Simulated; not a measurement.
SrFe2As2:

```
Sr As Fe
1.0
     0.00000    2.78915    6.14825
     2.75875    0.00000    6.14825
     2.75875    2.78915    0.00000
Sr As Fe
1 2 2
Cartesian
  0.0000 0.0000 0.0000
  2.7588 2.7891 7.8550
  2.7588 2.7891 4.4415
  1.3794 1.3946 3.0741
  4.1381 4.1837 9.2224
```

Base run:

```yaml
Program: an electronic-structure code
Functional: r2SCAN
Potentials_or_basis: built-in PAW
Cutoff: 500 eV
Density_cutoff: 2000 eV
k_mesh: 7 × 7 × 7
Occupations: fermi-dirac, width 0.05 eV
Spin: collinear spin, ferromagnetic start
Starting_moments: "[0.0, 0.0, 0.0, 3.0, 3.0] μB"
```

Its results: band gap on the k mesh none (metal or under the smearing width); pressure 3.0 GPa; net moment 5.49 μB per cell; site moments Sr +0.02; As -0.03; Fe +2.69 μB; largest force 0.844 eV/Å.

Q: The run is repeated on the same cell with these changes: functional from r2SCAN to BLYP; cutoff from 500 eV to 420 eV; density cutoff from 2000 eV to 1680 eV. What comes out?

A: Band gap on the k mesh none (metal or under the smearing width); pressure 3.5 GPa; net moment 0.00 μB per cell; site moments Sr +0.00; As -0.00; Fe +1.65, -1.65 μB; largest force 0.594 eV/Å.

Caveats: the PAW data sets come from PBE, with cores solved anew for the run's functional, which leaves a small shift of forces and pressure; the magnetic or orbital state may not be the lowest (some runs); only a ferromagnetic start was run, and an antiferromagnetic order may lie lower in energy (some runs); the potentials were made for another functional, which shifts forces and pressure (some runs).

Not every run made on this cell is shown here.

Wall time of the runs with 5 atoms in the input: r2SCAN band structure, 37 s; BLYP band structure, 88 s. They ran on 2 threads of AMD EPYC 9R45 (Zen 5). Launch command: `dft run input.yaml --threads 2 --pin off --max-ram 5632MiB --backend cpu --events-out ev --progress --plain --runs-dir out`. This isn't a like-for-like benchmark. The hosts were shared with other jobs. The program was a development build.
